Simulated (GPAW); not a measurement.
Crystal: CsAu.

```
Au Cs
1.0
     4.25800    0.00000    0.00000
     0.00000    4.25800    0.00000
     0.00000    0.00000    4.25800
Au Cs
1 1
Direct
  0.00000 0.00000 0.00000
  0.50000 0.50000 0.50000
```

Base run:

| Quantity | Value |
| --- | --- |
| Program | GPAW 26.7.0 |
| Functional | PBEsol |
| Potentials or basis | PAW data sets generated in the run's folder for this functional |
| Cutoff | 600 eV |
| Basis | pw |
| k mesh | 6 × 6 × 6 |
| Occupations | fermi-dirac, width 0.05 eV |
| Spin | no spin polarisation |

Its results: band gap on the k mesh 0.83 eV, indirect (least direct gap 1.46 eV); pressure -0.7 GPa.

Task: After a change of settings the same cell gave: band gap on the k mesh 0.51 eV, indirect (least direct gap 1.16 eV); pressure -0.4 GPa. Which change was it?
A. functional from PBEsol to r2SCAN; potentials or basis from PAW data sets generated in the run's folder for this functional to GPAW PAW data sets (gpaw-data 1.2.1)
B. functional from PBEsol to LDA; potentials or basis from PAW data sets generated in the run's folder for this functional to the program's PAW data sets (release 1.2.1) made for this functional
C. hubbard terms from none to Au d U = 2 eV
D. hubbard terms from none to Au d U = 4 eV

Result: D.

Caveats: with these Cu and Au data sets, volumes or pressures lay over 1.5 % or 2 GPa off other programs in two to four cells of ten; spin-orbit coupling is left out, which moves the levels of the heavy elements; the U is typed as a test and isn't derived for this compound (some runs).

Not every run made on this cell is shown here.

Wall times with 2 atoms in the input: PBEsol+U band structure (6 runs), 89 to 95 s each; PBEsol band structure, 92 s; LDA band structure, 2.4 min; r2SCAN band structure, 6.2 min. They ran on one thread of Arm Neoverse V1 or Intel Xeon at 2.5 GHz (Skylake/Cascade Lake). The times give a sense of scale, and aren't a controlled comparison. The hosts were shared, so the times are rough.
